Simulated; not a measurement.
**AlIr under changes of volume**

One of the cells (13.427 Å³/atom); the others are scaled copies at fixed shape and fractional positions:

```
Ir Al
1.0
     2.99455    0.00000    0.00000
     0.00000    2.99455    0.00000
     0.00000    0.00000    2.99455
Ir Al
1 1
Direct
  0.50000 0.50000 0.50000
  0.00000 0.00000 0.00000
```

The cell comes from a database or a generator and needn't be the stable form of this composition.

- Program: an electronic-structure code
- Functional: PBEsol
- Potentials or basis: all-electron LAPW, scalar-relativistic
- Cutoff: 247 eV (chosen from the basis error)
- Basis error allowed: 0.001 eV/atom
- k mesh: 9 × 9 × 9
- Occupations: fermi-dirac, width 0.05 eV
- Spin: no spin polarisation

```tsv
volume (Å³/atom)	energy over the lowest point (meV/atom)	pressure (GPa)
12.621	32.70	15.6
12.890	12.11	9.2
13.158	1.56	3.6
13.427	0.00	-1.5
13.695	?	?
13.964	20.09	-10.0
14.232	40.12	-13.7
```

**Question.** What does the run at 13.695 Å³/atom give?

**Answer.** Energy over the lowest point 6.46 meV/atom; pressure -6.0 GPa.

Worked out: A Birch-Murnaghan fit of order 3 (a polynomial in V^(-2/3)) to the other rows has its minimum at 13.34 Å³/atom with B0 = V·E''(V) = 246 GPa and B' = 4.5. It gives 6.43 meV/atom at 13.695 Å³/atom, against the run's 6.46, and -dE/dV = -6.1 GPa, against -6.0.

Energies are extrapolated to zero smearing.

Run times: 7 timed runs behind this (PBEsol single point; inputs of 2 atoms) took 7.7 to 14 s of wall time each (median 9.1 s), on one thread of Intel Xeon at 2.7 GHz. Launch command: `dft run input.yaml --threads 1 --pin off --max-ram 3072MiB --backend cpu --events-out ev --progress --plain --runs-dir out`. The hosts were shared, and the program was a development build.
